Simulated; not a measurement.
## K4ZnAs2, a database entry at a rescaled volume

```xyz
7
Lattice="5.7474 0.0000 0.0000 2.8733 4.9781 0.0000 2.8736 1.6594 8.9467" Properties=species:S:1:pos:R:3 pbc="T T T"
K     8.6207    4.9781    5.6042
K     2.8736    1.6594    3.3425
K     5.7471    3.3187    1.3811
K     5.7471    3.3187    7.5656
Zn    0.0000    0.0000    0.0000
As    8.6207    4.9781    2.2908
As    2.8736    1.6594    6.6559
```

Single point with PBE, no spin polarisation. Cutoff 420 eV, PAW datasets, 5×5×5 Γ-centred k mesh, fermi-dirac filling (width 0.1 eV).

Question: How is the charge shared?

Answer: Bader charges in e: K +0.72, Zn -0.02, As -1.44. In the mean K gives up most and As takes most.

Question: Is it stable against the elements?

Answer: -0.46 eV an atom against the elements' usual phases (free molecules for gases, crystals otherwise, with no correction for O₂ or N₂), so it is bound against them; other compounds may still compete. Relaxing would lower it.

Question: Where is the largest force?

Answer: The largest is on As7 (and as large on other atoms): 0.24 eV/Å, components (0.00, 0.00, -0.24). It makes 180° with the line to a nearest neighbour, Zn5 at 2.29 Å, pointing away from it.

Question: Describe some of the short contacts.

Answer: Zn–As at 2.29 Å: least valence density 0.55 e/Å³ and ELF 0.51 there. K–As at 3.31 Å: least valence density 0.08 e/Å³ and ELF 0.05 there, a closed-shell (ionic or weak) contact. K–Zn at 3.59 Å: least valence density 0.05 e/Å³ and ELF 0.04 there. These are pseudo-fields; inside the PAW spheres they differ from the all-electron ones.

Question: Metal or insulator? Give the gap.

Answer: The gap is 0.77 eV, indirect (the least direct gap found is 0.83 eV).

Origin: a database entry at a rescaled volume.

Timing: the run behind this (7 atoms in its input) took 80 s (wall time) on one thread (processor not recorded). The program was a development build.
